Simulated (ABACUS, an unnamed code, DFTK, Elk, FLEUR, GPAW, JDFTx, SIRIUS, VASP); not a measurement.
Ag: 9 runs at one level of theory

```xyz
1
Lattice="0.0000 2.0427 2.0427 2.0427 0.0000 2.0427 2.0427 2.0427 0.0000" Properties=species:S:1:pos:R:3 pbc="T T T"
Ag    0.0000    0.0000    0.0000
```

Alike in all runs: task equation of state; functional PBEsol; k mesh 11 × 11 × 11; occupations fermi-dirac, width 0.05 eV; no spin polarisation; no spin-orbit coupling.

```tsv
program and potentials	plane-wave cutoff (eV)	notes	equilibrium volume (Å³/atom)	bulk modulus (GPa)
JDFTx, PseudoDojo-SR-PBEsol-0.4.1-standard with smoothed tails	1116	-	16.61	121.3
Elk, all-electron APW+lo, large basis	-	-	16.60	120.2
ABACUS, PseudoDojo NC SR 0.4.1 PBEsol standard, plane waves	1116	-	16.61	120.7
DFTK, PseudoDojo SR PBEsol 0.4.1 standard (PBEsol)	1116	-	16.61	120.8
FLEUR, all-electron, FLAPW	-	-	16.60	120.6
VASP, PBE PAW files Ag, 520 eV	520	potentials made for PBE	16.59	119.6
unnamed code, all-electron LAPW, scalar-relativistic	-	-	16.61	120.4
SIRIUS, PseudoDojo 0.4.1 PBEsol standard (scalar relativistic)	1127	-	16.61	120.7
GPAW, PAW data sets generated for this functional	600	-	?	?
```

**Question.** Estimate from the other rows what the run with GPAW, PAW data sets generated for this functional gave.

**Answer.** Equilibrium volume 16.61 Å³/atom; bulk modulus 119.3 GPa. The other rows, which needn't bracket it: equilibrium volume 16.59 to 16.61; bulk modulus 119.6 to 121.3.

Run times: PBEsol equation of state in the unnamed code, 26 s on one thread. Time covers all that its run computed. The hosts were shared, and the unnamed code was a development build.
